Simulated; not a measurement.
The system is CsI.

```
CELL_PARAMETERS angstrom
4.56670 0.00000 0.00000
0.00000 4.56670 0.00000
0.00000 0.00000 4.56670
ATOMIC_POSITIONS crystal
Cs 0.00000 0.00000 0.00000
I 0.50000 0.50000 0.50000
```

Base run:

```yaml
Program: an electronic-structure code
Functional: LDA
Potentials_or_basis: built-in PAW
Cutoff: "420 eV (not typed: the program's choice for these potentials)"
k_mesh: 6 × 6 × 6
Occupations: gaussian, width 0.05 eV
Spin: no spin polarisation
```

Its results: band gap on the k mesh 3.53 eV, indirect (least direct gap 3.62 eV); pressure -1.4 GPa.

**Question.** The run is repeated on the same cell with these changes: functional from LDA to revPBE; occupations from gaussian, width 0.05 eV to fermi-dirac, width 0.05 eV. What comes out?

**Answer.** Band gap on the k mesh 4.11 eV, indirect (least direct gap 4.20 eV); pressure 1.7 GPa.

Caveats: spin-orbit coupling is left out, which moves the levels of the heavy elements; the PAW data sets come from PBE, with cores solved anew for the run's functional, which leaves a small shift of forces and pressure.

Wall times with 2 atoms in the input: LDA single point, 2.1 s; revPBE band structure, 5.2 s. They ran on 2 threads of Intel Xeon at 2.5 GHz (Skylake/Cascade Lake). This isn't a like-for-like benchmark. The hosts were shared, and the program was a development build.
